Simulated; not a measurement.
**MoRh3: a trial structure relaxed**

Where does MoRh3 go from the start given, structure reported for this formula (P6_3/mmc, No. 194)?

Method: DFT PBE, scalar-relativistic, plane waves, PAW.

## (1) The starting structure

Symmetry: P6_3/mmc, No. 194, hexagonal system. Conventional cell: a = 5.456 Å, b = 5.456 Å, c = 4.350 Å, α = 90.00°, β = 90.00°, γ = 120.00°. Mo (site symmetry -6m2) has 12 Rh at 2.68 to 2.73 Å as nearest neighbours. Around Rh (site symmetry mm2) lie 4 Mo at 2.68 to 2.73 Å and 8 Rh at 2.69 to 2.73 Å.

As a file:

```xyz
8
Lattice="5.4560 0.0000 0.0000 -2.7280 4.7250 0.0000 0.0000 0.0000 4.3500" Properties=species:S:1:pos:R:3 pbc="T T T"
Mo    0.0000    3.1500    1.0875
Mo    2.7280    1.5750    3.2625
Rh    2.7280    3.1469    1.0875
Rh   -1.3613    3.9360    3.2625
Rh    1.3667    0.7891    1.0875
Rh    0.0000    1.5782    3.2625
Rh    4.0893    0.7891    1.0875
Rh    1.3613    3.9360    3.2625
```

## (2) Quick check of gap, pressure and forces

input.yaml

```yaml
crystal:
  lattice:
    - [5.4559980068, 0.0, 0.0]
    - [-2.7279990034, 4.7250328769, 0.0]
    - [0.0, 0.0, 4.35]
  atoms:
    - { symbol: Mo, position: [0.3333333333, 0.6666666667, 0.25] }
    - { symbol: Mo, position: [0.6666666667, 0.3333333333, 0.75] }
    - { symbol: Rh, position: [0.833, 0.666, 0.25] }
    - { symbol: Rh, position: [0.167, 0.833, 0.75] }
    - { symbol: Rh, position: [0.334, 0.167, 0.25] }
    - { symbol: Rh, position: [0.167, 0.334, 0.75] }
    - { symbol: Rh, position: [0.833, 0.167, 0.25] }
    - { symbol: Rh, position: [0.666, 0.833, 0.75] }
basis:
  ecutwfc: 420
kpoints:
  mp_grid: { grid: [6, 6, 4] }
hamiltonian:
  xc: pbe
scf:
  occupations: { method: gaussian, width: 0.1 }
  lower_state_search: "off"
output:
  forces: true
  stress: true
  eigenvalues: true
```

Launch:

```bash
$ dft run input.yaml --threads 1 --pin off --max-ram 2560MiB --backend cpu --events-out ev --progress --plain --runs-dir out
```

The program printed, cut to the lines that bear on the results:

```text
Warning: RAYON_NUM_THREADS=1 ignored (pool sized by the plan → 1); use --threads N
[...]
Pseudopotentials: kind: paw
Pseudopotential: Mo, paw, valence charge 14, recommended cutoff 420 eV (normal), Mo.paw
Pseudopotential: Rh, paw, valence charge 17, recommended cutoff 420 eV (normal), Rh.paw
Functional definition: PBE
[...]
Crystal: 8 atoms, lattice volume = 112.142 Å³
Basis set: ecut = 420 eV, 2217 PW (Γ), exchange–correlation on 80×80×60 points (8 copies of the dense FFT grid, shifted against one another)
Bands: 78, of which v1, the nominal top of the filled ones, is band 65 counted from 1 (64 counted from 0)
Symmetry: 24 space group operations
Space group: P63/mmc (ITA 194), of the structure as read, at distance tolerance 4.8e-5 Å
k-points: 21 of 144
[...]
SCF iter   1: F=—  HF=-48331.411996 eV  |F-HF|=—  |Δ(HF+E_count)|=         —  Δρ=6.97e-3  dr2=1.25e-2  ethr=1.77e-3  ⟨swp⟩=5.2  Hψ=5306  notcnv=0
[...]
SCF iter   6: F=-48331.423129 eV  HF=-48331.423129 eV  |F-HF|=1.85e-8  |Δ(HF+E_count)|=   2.52e-8  Δρ=6.67e-6  dr2=4.66e-8  ethr=7.69e-11  ⟨swp⟩=7.3  Hψ=5827  notcnv=0
[...]
SCF converged after 6 iterations
Free energy (F): -48331.423129 eV
[...]
E sigma→0 (E₀):  -48331.401743 eV
Entropy (-TS):   -0.042772 eV (-5.346 meV/atom)
Fermi energy:    22.544256 eV
[...]
--- Forces (eV/Å), atoms counted from 1 ---
  atom   1  Mo     0.00000000     0.00000000    -0.00000000
  atom   2  Mo    -0.00000000    -0.00000000     0.00000000
  atom   3  Rh    -0.00000000    -0.00992077     0.00000000
  atom   4  Rh     0.00859164    -0.00496038     0.00000000
  atom   5  Rh     0.00859164     0.00496038    -0.00000000
  atom   6  Rh    -0.00000000     0.00992077    -0.00000000
  atom   7  Rh    -0.00859164     0.00496038    -0.00000000
  atom   8  Rh    -0.00859164    -0.00496038     0.00000000
[...]
--- Stress (GPa, compression-positive) ---
        5.520808      -0.000000       0.000000
        0.000000       5.520808       0.000000
        0.000000       0.000000       5.488725
  P = ⅓ Tr σ = 5.5101 GPa (55.101 kbar)
--- Band table (eV; the first three rows and the last of 21) ---
[...]
```

Wall time 3.8 s (1 thread of Intel Xeon 6975P-C (Granite Rapids), shared host); peak memory 0.48 GiB.

From the probe: pressure 5.5 GPa, largest force 0.01 eV/Å, gap on this mesh none (metal). Stress or forces are large, so a loose relaxation on a coarse mesh comes first.

## (3) Rough relaxation on the coarse mesh

input.yaml, as its differences from that of step 2:

```diff
@@ -27 +27,6 @@
   eigenvalues: true
+relax:
+  adjacent_minimum: "off"
+  f_tol: 0.04
+  max_steps: 70
+  cell: { stress_tol: 0.4 }
```

Launch:

```bash
$ dft run input.yaml --threads 1 --pin off --max-ram 2560MiB --backend cpu --events-out ev --progress --plain --runs-dir out
```

The program printed:

```text
Warning: RAYON_NUM_THREADS=1 ignored (pool sized by the plan → 1); use --threads N
Engine: dft, x86_64-unknown-linux-gnu
[... 4 set-up lines as earlier in the session ...]
  parameter kappa = 0.804
  parameter beta = 0.06672455060314922
  exchange = pbe_x(kappa = kappa, mu = beta*pi^2/3)
  correlation = pbe_c(beta = beta)
Crystal: 8 atoms, lattice volume = 112.142 Å³
Basis set: ecut = 420 eV, 2217 PW (Γ), exchange–correlation on 80×80×60 points (8 copies of the dense FFT grid, shifted against one another)
Bands: 78, of which v1, the nominal top of the filled ones, is band 65 counted from 1 (64 counted from 0)
[... 2 set-up lines as earlier in the session ...]
k-points: 21 of 144
Non-local potential: Mo, projectors of the file, l = 0: 3, l = 1: 2, l = 2: 2, l = 3: 1
Non-local potential: Rh, projectors of the file, l = 0: 3, l = 1: 2, l = 2: 2, l = 3: 1
PAW form: soft (Blöchl's): semilocal exchange-correlation on the pseudo side does not see the compensation charge
PAW one-centre angular grid: Mo, 590 points (default); XC on 64 Gauss nodes
PAW one-centre angular grid: Rh, 590 points (default); XC on 64 Gauss nodes
Initial density: superposition of atomic densities (neutral atoms: chi_scale 0, normalization atom), corrected by the library's trained network
Initial wavefunctions: pseudopotential atomic-orbital guess
Functional: x = pbe(κ = 0.804, μ = 0.2195149727645171), c = pbe(β = 0.06672455060314922)
SCF iter   1: F=—  HF=-48331.411996 eV  |F-HF|=—  |Δ(HF+E_count)|=         —  Δρ=6.97e-3  dr2=1.25e-2  ethr=1.77e-3  ⟨swp⟩=5.2  Hψ=5306  notcnv=0
preconditioner: auto → Kerker (q_TF=auto, 2.796 Å⁻¹)  [metal: Δε(μ)=0.016 eV  Ē_g=5.217 eV  σ=0.100 eV  W_gap=0.09  n_scr=44 (ndim 8)  ℏωp=28.5 eV  f_vac=0.000  D(μ)=8.52/eV (n_scr^D=94)]
SCF iter   2: F=—  HF=-48331.420603 eV  |F-HF|=—  |Δ(HF+E_count)|=   8.61e-3  Δρ=3.94e-3  dr2=4.36e-3  ethr=9.63e-6  ⟨swp⟩=2.0  Hψ=2266  notcnv=0
SCF iter   3: F=—  HF=-48331.423130 eV  |F-HF|=—  |Δ(HF+E_count)|=   2.53e-3  Δρ=4.13e-4  dr2=1.82e-4  ethr=3.35e-6  ⟨swp⟩=2.0  Hψ=2195  notcnv=0
SCF iter   4: F=—  HF=-48331.423137 eV  |F-HF|=—  |Δ(HF+E_count)|=   6.65e-6  Δρ=1.49e-4  dr2=2.14e-5  ethr=1.40e-7  ⟨swp⟩=1.0  Hψ=1554  notcnv=0
SCF iter   5: F=—  HF=-48331.423129 eV  |F-HF|=—  |Δ(HF+E_count)|=   8.19e-6  Δρ=2.96e-5  dr2=6.08e-7  ethr=1.65e-8  ⟨swp⟩=2.1  Hψ=2068  notcnv=0
SCF iter   6: F=-48331.423129 eV  HF=-48331.423129 eV  |F-HF|=1.86e-8  |Δ(HF+E_count)|=   2.55e-8  Δρ=6.68e-6  dr2=4.67e-8  ethr=7.69e-11  ⟨swp⟩=7.3  Hψ=5828  notcnv=0
SCF 1 converged in 6 iterations: F = -48331.423129 eV  dr2 = 4.67e-8
relax step   1: F+E_penalty+E_count = -48331.42312877 eV  Δ(F+E_penalty+E_count) = +0.000e0 eV  max|allowed force component| = 9.921e-3 eV/Å  Δτ_max = 0.0000 Å  P = +5.510 GPa  Ω = 112.142 Å³  (6 SCF iters, dr2 threshold 1.00e-7 eV, accepted)
Crystal: 8 atoms, lattice volume = 117.007 Å³
Basis set: ecut = 420 eV, 2307 PW (Γ), exchange–correlation on 80×80×60 points (8 copies of the dense FFT grid, shifted against one another)
Initial density: handed on by an earlier stage of this run
Initial wavefunctions: those handed on with the density
iter 1 solved again at ethr=1.03e-4 eV; its pass at ethr=3.10e-3 eV (dr2=1.34e-1 eV) is discarded
SCF iter   1: F=—  HF=-48331.417575 eV  |F-HF|=—  |Δ(HF+E_count)|=         —  Δρ=7.98e-3  dr2=1.34e-1  ethr=1.03e-4  ⟨swp⟩=1.0  Hψ=6455  notcnv=0
preconditioner: auto → Kerker (q_TF=auto, 2.777 Å⁻¹)  [metal: Δε(μ)=0.024 eV  Ē_g=4.941 eV  σ=0.100 eV  W_gap=0.13  n_scr=44 (ndim 8)  ℏωp=27.9 eV  f_vac=0.000  D(μ)=8.53/eV (n_scr^D=82)]
SCF iter   2: F=—  HF=-48331.408731 eV  |F-HF|=—  |Δ(HF+E_count)|=   8.84e-3  Δρ=3.61e-3  dr2=2.85e-2  ethr=1.03e-4  ⟨swp⟩=1.0  Hψ=1638  notcnv=0
SCF iter   3: F=—  HF=-48331.406817 eV  |F-HF|=—  |Δ(HF+E_count)|=   1.91e-3  Δρ=5.68e-4  dr2=2.85e-4  ethr=2.19e-5  ⟨swp⟩=1.0  Hψ=1638  notcnv=0
SCF iter   4: F=—  HF=-48331.406883 eV  |F-HF|=—  |Δ(HF+E_count)|=   6.60e-5  Δρ=8.61e-5  dr2=7.33e-6  ethr=2.19e-7  ⟨swp⟩=2.4  Hψ=2569  notcnv=0
SCF iter   5: F=—  HF=-48331.406884 eV  |F-HF|=—  |Δ(HF+E_count)|=   4.11e-7  Δρ=2.84e-5  dr2=1.17e-6  ethr=5.64e-9  ⟨swp⟩=2.3  Hψ=2849  notcnv=0
SCF iter   6: F=-48331.406884 eV  HF=-48331.406884 eV  |F-HF|=3.08e-8  |Δ(HF+E_count)|=   1.00e-7  Δρ=6.93e-6  dr2=6.23e-8  ethr=6.15e-10  ⟨swp⟩=4.2  Hψ=4719  notcnv=0
SCF 2 converged in 6 iterations: F = -48331.406884 eV  dr2 = 6.23e-8
relax step   2: F+E_penalty+E_count = -48331.40688353 eV  Δ(F+E_penalty+E_count) = +1.625e-2 eV  max|allowed force component| = 3.444e-2 eV/Å  Δτ_max = 0.0012 Å  P = -5.907 GPa  Ω = 117.007 Å³  energy of the carried Pulay correction = -3.035e-3 eV  (6 SCF iters, dr2 threshold 8.00e-7 eV, rejected (line search))
Crystal: 8 atoms, lattice volume = 114.442 Å³
Basis set: ecut = 420 eV, 2253 PW (Γ), exchange–correlation on 80×80×60 points (8 copies of the dense FFT grid, shifted against one another)
iter 1 solved again at ethr=2.91e-5 eV; its pass at ethr=3.10e-3 eV (dr2=3.78e-2 eV) is discarded
SCF iter   1: F=—  HF=-48331.461550 eV  |F-HF|=—  |Δ(HF+E_count)|=         —  Δρ=4.11e-3  dr2=3.41e-2  ethr=2.91e-5  ⟨swp⟩=1.0  Hψ=6379  notcnv=0
preconditioner: auto → Kerker (q_TF=auto, 2.787 Å⁻¹)  [metal: Δε(μ)=0.008 eV  Ē_g=5.071 eV  σ=0.100 eV  W_gap=0.05  n_scr=44 (ndim 8)  ℏωp=28.2 eV  f_vac=0.000  D(μ)=8.85/eV (n_scr^D=94)]
SCF iter   2: F=—  HF=-48331.459240 eV  |F-HF|=—  |Δ(HF+E_count)|=   2.31e-3  Δρ=1.89e-3  dr2=7.44e-3  ethr=2.62e-5  ⟨swp⟩=1.0  Hψ=1638  notcnv=0
SCF iter   3: F=—  HF=-48331.458720 eV  |F-HF|=—  |Δ(HF+E_count)|=   5.21e-4  Δρ=2.95e-4  dr2=8.04e-5  ethr=5.72e-6  ⟨swp⟩=1.0  Hψ=1638  notcnv=0
SCF iter   4: F=—  HF=-48331.458746 eV  |F-HF|=—  |Δ(HF+E_count)|=   2.61e-5  Δρ=4.20e-5  dr2=1.71e-6  ethr=6.19e-8  ⟨swp⟩=2.2  Hψ=2457  notcnv=0
SCF iter   5: F=—  HF=-48331.458744 eV  |F-HF|=—  |Δ(HF+E_count)|=   2.15e-6  Δρ=1.46e-5  dr2=3.59e-7  ethr=1.31e-9  ⟨swp⟩=2.1  Hψ=2964  notcnv=0
SCF iter   6: F=—  HF=-48331.458744 eV  |F-HF|=—  |Δ(HF+E_count)|=   2.81e-8  Δρ=3.63e-6  dr2=1.67e-8  ethr=2.76e-10  ⟨swp⟩=2.4  Hψ=2286  notcnv=0
SCF iter   7: F=-48331.458744 eV  HF=-48331.458744 eV  |F-HF|=2.40e-10  |Δ(HF+E_count)|=   1.75e-9  Δρ=1.25e-6  dr2=7.91e-10  ethr=3.94e-12  ⟨swp⟩=4.0  Hψ=5125  notcnv=0
SCF 3 converged in 7 iterations: F = -48331.458744 eV  dr2 = 7.91e-10
relax step   3: F+E_penalty+E_count = -48331.45874354 eV  Δ(F+E_penalty+E_count) = -3.561e-2 eV  max|allowed force component| = 6.088e-3 eV/Å  Δτ_max = 0.0013 Å  P = -0.240 GPa  Ω = 114.442 Å³  energy of the carried Pulay correction = -1.451e-3 eV  (7 SCF iters, accepted)
Initial wavefunctions: pseudopotential atomic-orbital guess (no wavefunctions were taken with the density)
iter 1 solved again at ethr=1.93e-7 eV; its pass at ethr=3.10e-3 eV (dr2=2.51e-4 eV) is discarded
SCF iter   1: F=—  HF=-48331.460000 eV  |F-HF|=—  |Δ(HF+E_count)|=         —  Δρ=2.73e-4  dr2=2.24e-6  ethr=1.93e-7  ⟨swp⟩=3.0  Hψ=8949  notcnv=0
preconditioner: auto → Kerker (q_TF=auto, 2.787 Å⁻¹)  [metal: Δε(μ)=0.021 eV  Ē_g=5.076 eV  σ=0.100 eV  W_gap=0.12  n_scr=44 (ndim 8)  ℏωp=28.2 eV  f_vac=0.000  D(μ)=8.68/eV (n_scr^D=94)]
SCF iter   2: F=—  HF=-48331.460135 eV  |F-HF|=—  |Δ(HF+E_count)|=   1.35e-4  Δρ=1.39e-4  dr2=5.61e-7  ethr=1.72e-9  ⟨swp⟩=2.1  Hψ=2527  notcnv=0
iter 3 did not close the SCF: its close was put off for the readings that it lacked (scf_convergence_deferred on its scf_iter line)
SCF iter   3: F=-48331.460178 eV  HF=-48331.460178 eV  |F-HF|=1.95e-8  |Δ(HF+E_count)|=   4.26e-5  Δρ=3.27e-6  dr2=1.03e-9  ethr=4.32e-10  ⟨swp⟩=2.0  Hψ=2997  notcnv=0
iter 4 did not close the SCF: its close was put off for the readings that it lacked (scf_convergence_deferred on its scf_iter line)
SCF iter   4: F=-48331.460178 eV  HF=-48331.460178 eV  |F-HF|=1.46e-11  |Δ(HF+E_count)|=   1.97e-8  Δρ=4.01e-7  dr2=8.75e-11  ethr=1.00e-12  ⟨swp⟩=2.3  Hψ=2526  notcnv=0
iter 5 did not close the SCF: its close was put off for the readings that it lacked (scf_convergence_deferred on its scf_iter line)
SCF iter   5: F=-48331.460178 eV  HF=-48331.460178 eV  |F-HF|=7.28e-12  |Δ(HF+E_count)|=  4.37e-11  Δρ=1.17e-7  dr2=9.57e-12  ethr=1.00e-12  ⟨swp⟩=1.0  Hψ=1638  notcnv=0
iter 6 did not close the SCF: its close was put off for the readings that it lacked (scf_convergence_deferred on its scf_iter line)
SCF iter   6: F=-48331.460178 eV  HF=-48331.460178 eV  |F-HF|=1.46e-11  |Δ(HF+E_count)|=    0.00e0  Δρ=2.05e-8  dr2=5.63e-13  ethr=1.00e-12  ⟨swp⟩=1.0  Hψ=1638  notcnv=0
SCF iter   7: F=-48331.460178 eV  HF=-48331.460178 eV  |F-HF|=2.18e-11  |Δ(HF+E_count)|=  7.28e-12  Δρ=6.19e-9  dr2=3.34e-14  ethr=1.00e-12  ⟨swp⟩=1.0  Hψ=3360  notcnv=0
SCF 4 converged in 7 iterations: F = -48331.460178 eV  dr2 = 3.34e-14
relax step   4: F+E_penalty+E_count = -48331.46017809 eV  Δ(F+E_penalty+E_count) = -1.435e-3 eV  max|allowed force component| = 6.082e-3 eV/Å  Δτ_max = 0.0000 Å  P = -0.245 GPa  Ω = 114.442 Å³  stress off target by 2.50e-1 GPa  SCF on the basis re-selected at this cell (its energy is not comparable with the rows above)  (7 SCF iters)
basis re-selected at this cell: Δ(F+E_penalty+E_count) = -1.435e-3 eV, ΔP = -0.005 GPa vs the last step (what re-selecting the basis moved, of the pressure what is left beyond the Pulay correction that the steps carried, after the strain that the cell walked since its last selection, with what the two solves' SCF thresholds leave and, on support functions, any second-order correction that the steps lacked; it is no measure of the basis error at this ecutwfc). This SCF's stress stands 2.50e-1 GPa from its target on what of the cell is left free (relax.cell.stress_tol is 4.00e-1 GPa) and its largest allowed force component is 6.08e-3 eV/Å (relax.f_tol is 4.00e-2 eV/Å): within both
SCF converged after 7 iterations
Free energy (F): -48331.460178 eV
Harris-Foulkes:  -48331.460178 eV  (|F-HF|=2.18e-11)
Internal energy: -48331.416788 eV  (E = F + TS)
E sigma→0 (E₀):  -48331.438483 eV
Entropy (-TS):   -0.043390 eV (-5.424 meV/atom)
Fermi energy:    21.978765 eV
--- Per-component energies (eV) ---
  E_band       = -654.365835
  E_kinetic    = 4319.790174
  E_local      = -11233.308827  (includes V_loc(G=0)·N_el)
  E_nonlocal   = 2407.794084
  E_hartree    = 3947.110687
  E_xc         = -1699.547973
  E_vxc        = -2131.055746  (∫ρ·V_xc dr)
  E_paw        = -27922.041468  (= ΣΔE_a)
  E_vpaw       = -1911.812176  (= ΣTr[D̂ρ^β])
  E_aug_tail   = 0.005292  (compensation charges beyond the density's cutoff)
  E_ewald      = -18151.218756
  E_smearing   = -0.043390  (= −TS)
  E_closure    = -0.000000  (closes the sum)
  Σ components = -48331.460178   (vs F -48331.460178, Δ=0.00e0)
--- Forces (eV/Å), atoms counted from 1 ---
  atom   1  Mo     0.00000000    -0.00000000     0.00000000
  atom   2  Mo    -0.00000000     0.00000000    -0.00000000
  atom   3  Rh    -0.00000000    -0.00608155     0.00000000
  atom   4  Rh     0.00526678    -0.00304078    -0.00000000
  atom   5  Rh     0.00526678     0.00304078    -0.00000000
  atom   6  Rh    -0.00000000     0.00608155    -0.00000000
  atom   7  Rh    -0.00526678     0.00304078     0.00000000
  atom   8  Rh    -0.00526678    -0.00304078     0.00000000
  max |Σ_I F_I| component: 2.60e-18 eV/Å
--- Stress (GPa, compression-positive) ---
       -0.249856      -0.000000       0.000000
       -0.000000      -0.249856      -0.000000
        0.000000      -0.000000      -0.235607
  P = ⅓ Tr σ = -0.2451 GPa (-2.451 kbar)
--- Band table (eV; the first three rows and the last of 21) ---
  k-point 0: bands = ["-56.8661", "-56.8050", "-56.8050", "-56.7955", "-56.7705", "-56.7705", "-39.6022", "-39.6001", "-24.9738", "-24.9582", "-24.8500", "-24.8451", "-24.8451", "-24.8042", "-24.8042", "-24.8002", "-24.8002", "-24.7004", "-24.5838", "-24.5838", "-24.5332", "-24.5168", "-24.4992", "-24.4992", "-24.4972", "-24.4972", "-13.6647", "-13.6647", "-13.6498", "-13.6498", "-13.6340", "-13.6192", "14.1441", "15.9907", "16.0531", "16.0531", "16.1231", "16.6196", "16.6196", "16.6853", "16.6853", "16.7219", "16.7816", "18.6262", "18.9054", "18.9054", "19.2068", "19.2068", "19.2108", "19.5182", "19.7347", "19.7347", "19.9120", "19.9120", "19.9214", "19.9214", "19.9735", "19.9735", "20.3120", "20.3120", "20.5167", "20.8293", "22.2053", "22.5098", "22.5177", "22.9950", "23.0312", "23.0312", "23.4325", "23.4325", "23.6485", "23.6485", "23.9919", "23.9919", "25.5325", "25.5325", "26.2049", "27.3808"]
  k-point 1: bands = ["-56.8558", "-56.8058", "-56.8000", "-56.8000", "-56.7756", "-56.7756", "-39.6022", "-39.6007", "-24.9574", "-24.9512", "-24.9175", "-24.9175", "-24.8533", "-24.8533", "-24.8212", "-24.6907", "-24.6907", "-24.6762", "-24.5706", "-24.5706", "-24.5680", "-24.5579", "-24.5011", "-24.5011", "-24.4965", "-24.4965", "-13.6606", "-13.6606", "-13.6499", "-13.6499", "-13.6345", "-13.6251", "14.7714", "15.8849", "15.8849", "16.0385", "16.1620", "16.2874", "16.2874", "16.3643", "17.7084", "17.7462", "17.7462", "17.8059", "17.8059", "17.8974", "19.0507", "19.0731", "19.0731", "19.1029", "19.4435", "19.4435", "19.5963", "19.5963", "20.0133", "20.0133", "20.8047", "20.8356", "20.8356", "21.4698", "21.6624", "22.0016", "22.0016", "22.3216", "22.4825", "22.5057", "23.0720", "23.0720", "23.1929", "23.1929", "23.5436", "23.5436", "23.6127", "23.6127", "24.6173", "24.6173", "25.1522", "26.8147"]
  k-point 2: bands = ["-56.8308", "-56.8308", "-56.7878", "-56.7878", "-56.7878", "-56.7878", "-39.6018", "-39.6018", "-24.9501", "-24.9501", "-24.9217", "-24.9217", "-24.9217", "-24.9217", "-24.6984", "-24.6984", "-24.6173", "-24.6173", "-24.5907", "-24.5907", "-24.5907", "-24.5907", "-24.5023", "-24.5023", "-24.5023", "-24.5023", "-13.6533", "-13.6533", "-13.6533", "-13.6533", "-13.6329", "-13.6329", "16.0008", "16.0008", "16.0823", "16.0823", "16.0823", "16.0823", "16.2398", "16.2398", "17.4844", "17.4844", "17.4844", "17.4844", "17.5161", "17.5161", "19.1022", "19.1022", "19.1022", "19.1022", "19.1343", "19.1343", "20.2103", "20.2103", "20.6674", "20.6674", "20.6674", "20.6674", "21.6382", "21.6382", "21.6382", "21.6382", "22.3967", "22.3967", "22.5749", "22.5749", "22.5749", "22.5749", "22.8154", "22.8154", "23.6811", "23.6811", "23.6811", "23.6811", "25.0720", "25.0720", "25.1569", "25.1569"]
  k-point 20: bands = ["-56.8102", "-56.8102", "-56.8084", "-56.8084", "-56.7878", "-56.7878", "-39.6024", "-39.6024", "-24.8910", "-24.8910", "-24.8725", "-24.8725", "-24.8264", "-24.8264", "-24.7066", "-24.7066", "-24.7040", "-24.7040", "-24.6155", "-24.6155", "-24.6033", "-24.6033", "-24.5503", "-24.5503", "-24.5238", "-24.5238", "-13.6712", "-13.6712", "-13.6674", "-13.6674", "-13.6295", "-13.6295", "16.9540", "16.9540", "17.0186", "17.0186", "17.0582", "17.0582", "17.3712", "17.3712", "17.9071", "17.9071", "18.1897", "18.1897", "18.2743", "18.2743", "18.4178", "18.4178", "18.7212", "18.7212", "18.7584", "18.7584", "18.8983", "18.8983", "19.1386", "19.1386", "20.0306", "20.0306", "20.3206", "20.3206", "20.4912", "20.4912", "20.7382", "20.7382", "21.9882", "21.9882", "22.7425", "22.7425", "23.0737", "23.0737", "23.1016", "23.1016", "23.4223", "23.4223", "24.1020", "24.1020", "24.2963", "24.2963"]
--- Relaxed structure (3 steps of the walk, 2 accepted, 1 SCFs on fresh bases) ---
  F+E_penalty+E_count = -48331.46017809 eV   max|allowed force component| = 6.082e-3 eV/Å   (the final SCF, on the basis selected at the relaxed cell)
  cell:  # Å, volume = 114.4418 Å³
    - [5.49536395171324, 0.0, 0.0]
    - [-2.74768197585662, 4.759124785224907, 0.0]
    - [0.0, 0.0, 4.375837130484596]
  atoms:
    - { symbol: Mo, position: [0.3333333333333333, 0.6666666666666667, 0.25] }
    - { symbol: Mo, position: [0.6666666666666666, 0.3333333333333333, 0.75] }
    - { symbol: Rh, position: [0.8328675935722142, 0.6657351871444286, 0.25] }
    - { symbol: Rh, position: [0.16713240642778582, 0.8328675935722143, 0.75] }
    - { symbol: Rh, position: [0.3342648128555716, 0.1671324064277858, 0.25] }
    - { symbol: Rh, position: [0.1671324064277858, 0.3342648128555716, 0.75] }
    - { symbol: Rh, position: [0.8328675935722142, 0.1671324064277858, 0.25] }
    - { symbol: Rh, position: [0.6657351871444286, 0.8328675935722143, 0.75] }
```

Wall time 20 s (1 thread of Intel Xeon 6975P-C (Granite Rapids), shared host); peak memory 0.5 GiB.

Relaxation path:

| step | energy from step 1 (eV/cell) | largest force component (eV/Å) | pressure (GPa) | volume (Å³) |
| --- | --- | --- | --- | --- |
| 1 | 0.0000 | 0.0099 | 5.51 | 112.14 |
| 2 | 0.0162 | 0.0344 | -5.91 | 117.01 |
| 3 | -0.0356 | 0.0061 | -0.24 | 114.44 |
| 4 | -0.0370 | 0.0061 | -0.25 | 114.44 |

Step 1 is the start. Step 4 repeats the geometry before it on a plane-wave basis chosen anew for that cell, so its energy need not be comparable with the rows above. Step 2 was tried and not accepted.

|  | before | after | change |
| --- | --- | --- | --- |
| a (Å) | 5.456 | 5.495 | +0.7 % |
| b (Å) | 5.456 | 5.495 | +0.7 % |
| c (Å) | 4.350 | 4.376 | +0.6 % |
| volume (Å³/atom) | 14.02 | 14.31 | +2.1 % |
| shortest distance (Å) | 2.684 | 2.700 | +0.6 % |
| space group (0.01 Å) | P6_3/mmc | P6_3/mmc | same |

The run keeps the 24 symmetry operations of the start, so it could not have lowered the symmetry.

(Part 1 of 2 ends here.)
